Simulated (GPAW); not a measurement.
# MgSe (Fm-3m) in GPAW: settings compared, part 2 of 2

GPAW 26.7.0.

## 3. Equation of state, LDA

run.py reads:

```python
from ase import Atoms
from ase.eos import EquationOfState
from ase.io import Trajectory
from ase.units import GPa
from gpaw import GPAW, PW

atoms = Atoms(['Se', 'Mg'],
              cell=[[0.0, 2.7255, 2.7255],
                    [2.7255, 0.0, 2.7255],
                    [2.7255, 2.7255, 0.0]],
              scaled_positions=[[0.5, 0.5, 0.5],
                                [0.0, 0.0, 0.0]],
              pbc=True)

traj = Trajectory('eos.traj', 'w')
volumes, energies = [], []
for x in [0.94, 0.96, 0.98, 1.0, 1.02, 1.04, 1.06]:
    a = atoms.copy()
    a.set_cell(atoms.cell * x**(1 / 3), scale_atoms=True)
    calc = GPAW(mode=PW(800),
                xc='LDA',
                kpts={'size': (8, 8, 8), 'gamma': True},
                occupations={'name': 'fermi-dirac', 'width': 0.05},
                nbands=16,
                convergence={'density': 1e-05, 'energy': 1e-05},
                maxiter=150,
                txt=f'eos-{x:.2f}.txt')
    a.calc = calc
    energies.append(a.get_potential_energy(force_consistent=True))
    volumes.append(a.get_volume())
    p = -a.get_stress()[:3].mean() / GPa
    calc.write(f'eos-{x:.2f}.gpw')
    traj.write(a)
    print(f'{x:.2f} {volumes[-1]:10.4f} A^3 {energies[-1]:14.6f} eV {p:9.3f} GPa', flush=True)

v0, e0, B = EquationOfState(volumes, energies, eos='birchmurnaghan').fit()
print(f'V0 = {v0:.4f} A^3, E0 = {e0:.6f} eV, B0 = {B / GPa:.2f} GPa')
```

Potentials or basis: the program's PAW data sets (release 1.2.1) made for this functional, pw.

Run with:

```console
> OMP_NUM_THREADS=1 python run.py
```

It converged, with:

```yaml
Equilibrium_volume: 19.61 Å³/atom
Bulk_modulus: 69 GPa
Pressure_derivative_of_the_bulk_modulus: 4.2
```

Energy against volume, from the lowest point:
```tsv
volume (Å³/atom)	energy (meV/atom)
19.031	3.55
19.436	0.00
19.841	0.24
20.246	3.88
20.651	10.58
21.056	20.04
21.461	31.98
```

LDA usually gives volumes a few per cent too small. Zero-point motion and thermal expansion aren't in these numbers.

## 4. Equation of state, PBEsol

run.py, as its differences from that of step 3:

```diff
@@ -4,3 +4,5 @@
 from ase.units import GPa
-from gpaw import GPAW, PW
+from gpaw import GPAW, PW, setup_paths
+
+setup_paths.insert(0, '.')
 
@@ -20,3 +22,3 @@
     calc = GPAW(mode=PW(800),
-                xc='LDA',
+                xc='PBEsol',
                 kpts={'size': (8, 8, 8), 'gamma': True},
```

Potentials or basis: PAW data sets generated in the run's folder for this functional, pw.

Run with:

```console
> gpaw-setup -f PBEsol Mg Se
> OMP_NUM_THREADS=1 python run.py
```

What it wrote:

```text
__  _  _
 | _ |_)|_||  |
 |__||  | ||/\| - 26.7.0

Input parameters:
  mode=PW(ecut=800.0),
  convergence={'density': 1e-05, 'energy': 1e-05},
  kpts=MonkhorstPack(size=(8, 8, 8), gamma=True),
  maxiter=150,
  nbands=16,
  occupations=Occupations(name='fermi-dirac', width=0.05),
  xc=XC(name='PBEsol')

Diagonalizing LCAO Hamiltonian
Converting LCAO to pw mode

               Se

       Mg

Atoms  # Å, Bohr magnetons
|   | symbol |        x |        y |        z |    initial magnetic moments |
|---|--------|----------|----------|----------|-----------------------------|
| 0 |     Se | 2.669862 | 2.669862 | 2.669862 | ( 0.0000,  0.0000,  0.0000) |
| 1 |     Mg | 0.000000 | 0.000000 | 0.000000 | ( 0.0000,  0.0000,  0.0000) |

Unit cell  # Å
| periodic |        x |        y |        z |  lengths |    angles |
|----------|----------|----------|----------|----------|-----------|
|      yes | 0.000000 | 2.669862 | 2.669862 | 3.775755 | 60.000000 |
|      yes | 2.669862 | 0.000000 | 2.669862 | 3.775755 | 60.000000 |
|      yes | 2.669862 | 2.669862 | 0.000000 | 3.775755 | 60.000000 |

Number of symmetries: 48
Symmetry operations  # r_c * U_cc + t_c -> r_c
|    | kind |            matrix            |
|----|------|------------------------------|
|  0 |  σ   |  1, 0, 0,  1, 0,-1,  1,-1, 0 |
|  1 |  C2  |  1, 0, 0,  1,-1, 0,  1, 0,-1 |
|  2 |  E   |  1, 0, 0,  0, 1, 0,  0, 0, 1 |
|  3 |  σ   |  1, 0, 0,  0, 0, 1,  0, 1, 0 |
[... 153 lines left out ...]
  Good broyden scale: 1.0
  Trust region scale: 1.0
  Backstep threshold: 4.0
  History deletion threshold: 6.0
  Fourier metric: weight=20.0, sigma=0.015

occupation numbers:
  Fermi-Dirac:
    width: 0.0500  # eV

poisson solver:
  ecut: 6400.0  # eV

xc functional:
  name: PBEsol with 2 nearest neighbor stencil

convergence criteria:
- Maximum integral of absolute [dens]ity change: 1e-05 electrons / valence electron
- Maximum [total energy] change in last 3 cyles: 1e-05 eV / valence electron
- Maximum integral of absolute [eigenst]ate change: 4e-08 eV^2 / valence electron
maximum number of iterations: 150

SCF iterations
|iter     | |      energy | eigst |  dens |
|---------|-|-------------|-------|-------|
|iter:   1| |   -8.374103 | -0.04 |       |
|iter:   2| |   -8.336799 | -2.42 | -1.22 |
|iter:   3| |   -8.170409 | -1.98 | -1.25 |
|iter:   4| |   -8.171565 | -3.56 | -1.87 |
|iter:   5| |   -8.171944 | -4.25 | -2.32 |
|iter:   6| |   -8.171948 | -6.07 | -3.53 |
|iter:   7| |   -8.171948c| -7.23 | -4.03 |
|iter:   8| |   -8.171948c| -7.57c| -4.96 |
|iter:   9| |   -8.171948c| -8.71c| -5.66c|

Converged in 9 steps
Energy contributions relative to reference atoms: (reference = -71496.016937)

Energy contributions:
  Kinetic:          13.994465
  Coulomb:         -11.488104
  Zero:             -0.062437
  External:          0.000000
  Xc:              -10.615872
  Entropy:          -0.000000
  Spinorbit:         0.000000
  ----------------------------
  Free energy:      -8.171948
  Extrapolated:     -8.171948

dipole moment: (-7.668328, -7.668328, -7.668328)  # |e|*Ang

Fermi level: 6.471
Eigenvalues  # (at kpt = [0.000, 0.000, 0.000])
| band index |      eig [eV] | occ [0-2] |
|------------|---------------|-----------|
|          0 |       -69.484 |     2.000 |
|          1 |       -36.456 |     2.000 |
|          2 |       -36.456 |     2.000 |
|          3 |       -36.456 |     2.000 |
|          4 |        -7.802 |     2.000 |
|          5 |         5.521 |     2.000 |
[... 8 lines left out ...]
|         14 |        16.409 |     0.000 |
|         15 |        17.163 |     0.000 |

Gap: 1.874 eV
Transition (v -> c):
  (s=0, k=0, n=7, [0.00, 0.00, 0.00]) -> (s=0, k=24, n=8, [0.50, 0.50, 0.00])
Direct/indirect transitions are different
Direct gap: 2.946 eV
Transition at: (s=0, k=0, n=7, [0.00, 0.00, 0.00])

Stress tensor  # eV/Ang^3
|         x |         y |         z |
|-----------|-----------|-----------|
| -0.028599 |  0.000000 |  0.000000 |
|  0.000000 | -0.028599 |  0.000000 |
|  0.000000 |  0.000000 | -0.028599 |

# Writing to eos-0.94.gpw (mode='')
```

What came out:

| Quantity | Value |
| --- | --- |
| Equilibrium volume | 20.25 Å³/atom |
| Bulk modulus | 65 GPa |
| Pressure derivative of the bulk modulus | 4.1 |

Energy against volume, from the lowest point:
```
volume (Å³/atom)  energy (meV/atom)
          19.031              16.53
          19.436               7.10
          19.841               1.73
          20.246               0.00
          20.651               1.57
          21.056               6.12
          21.461              13.35
```

## 5. Band structure, r2SCAN

run.py reads:

```python
from ase import Atoms
from ase.dft.bandgap import bandgap
from ase.io import write
from ase.units import GPa
from gpaw import GPAW, PW

atoms = Atoms(['Se', 'Mg'],
              cell=[[0.0, 2.7255, 2.7255],
                    [2.7255, 0.0, 2.7255],
                    [2.7255, 2.7255, 0.0]],
              scaled_positions=[[0.5, 0.5, 0.5],
                                [0.0, 0.0, 0.0]],
              pbc=True)

calc = GPAW(mode=PW(800),
            xc='MGGA_X_R2SCAN+MGGA_C_R2SCAN',
            kpts={'size': (8, 8, 8), 'gamma': True},
            occupations={'name': 'fermi-dirac', 'width': 0.05},
            nbands=16,
            convergence={'density': 1e-05, 'energy': 1e-05},
            maxiter=150,
            txt='gpaw.txt')
atoms.calc = calc
energy = atoms.get_potential_energy()
forces = atoms.get_forces()
stress = atoms.get_stress()
calc.write('gs.gpw')
write('result.traj', atoms)
print(f'Energy: {energy:.6f} eV')
print('Forces (eV/A):')
print(forces.round(4))
print('Stress (GPa):', (stress / GPa).round(3))
print('Fermi level:', round(calc.get_fermi_level(), 4), 'eV')
print(f'Gap: {bandgap(calc)[0]:.4f} eV, direct: {bandgap(calc, direct=True)[0]:.4f} eV')

path = atoms.cell.bandpath('GXWKGLUWLK,UX', npoints=60, eps=1e-4)
bs_calc = calc.fixed_density(kpts=path, symmetry='off', nbands=27,
                             convergence={'bands': 'CBM+6.0', 'eigenstates': 1e-6}, txt='bands.txt')
bs = bs_calc.band_structure()
bs.write('bs.json')
print(f'Gap on the path: {bandgap(bs_calc)[0]:.4f} eV')
```

Potentials or basis: GPAW PAW data sets (gpaw-data 1.2.1), pw.

Run with:

```console
> OMP_NUM_THREADS=1 python run.py
```

It converged, with:

| Property | Result |
| --- | --- |
| Free energy | -19.7283 eV |
| Pressure | 0.9 GPa |
| Band gap on the k mesh | 2.51 eV, indirect (least direct gap 3.54 eV) |
| Band gap along the path | 2.51 eV, indirect (least direct gap 3.54 eV) |

Levels at the corners of the path, in eV from the valence-band top:
```csv
point,band 6,band 7,band 8,band 9,band 10,band 11
Γ,0.00,0.00,0.00,3.54,8.03,8.03
X,-4.32,-1.82,-1.82,2.51,4.52,12.87
W,-3.35,-3.35,-2.50,5.21,7.77,8.26
K,-3.82,-3.33,-1.47,3.72,6.93,9.72
Γ,0.00,0.00,0.00,3.54,8.03,8.03
L,-4.96,-0.61,-0.61,4.53,6.74,6.74
U,-3.82,-3.33,-1.47,3.72,6.93,9.72
W,-3.35,-3.35,-2.50,5.21,7.77,8.26
L,-4.96,-0.61,-0.61,4.53,6.74,6.74
K,-3.82,-3.33,-1.47,3.72,6.93,9.72
U,-3.82,-3.33,-1.47,3.72,6.93,9.72
X,-4.32,-1.82,-1.82,2.51,4.52,12.87
```

Caveat: the PAW data sets were made with another functional, which shifts forces and pressure a little. r2SCAN opens gaps a little over a GGA but as a rule still falls short of measured ones.

## 6. Summary

```tsv
task	level	potentials or basis	band path	band points	gap on the mesh (eV)	pressure (GPa)	V0 of scaled cells (Å³/atom)	B0 (GPa)
band structure	LDA	the program's PAW data sets (release 1.2.1) made for this functional, pw	GXWKGLUWLK,UX	60	1.66	-2.1	-	-
equation of state	LDA	the program's PAW data sets (release 1.2.1) made for this functional, pw	-	-	-	-	19.61	69
equation of state	PBEsol	PAW data sets generated in the run's folder for this functional, pw	-	-	-	-	20.25	65
band structure	r2SCAN	GPAW PAW data sets (gpaw-data 1.2.1), pw	GXWKGLUWLK,UX	60	2.51	0.9	-	-
```

Alike in all rows: no spin polarisation; cell as given; k mesh 8 × 8 × 8; cutoff (eV) 800; smearing fermi-dirac 0.05 eV.

Caveats: the PAW data sets were made with another functional, which shifts forces and pressure a little (some runs).

Absolute energies hang on the potentials; compare differences alone.
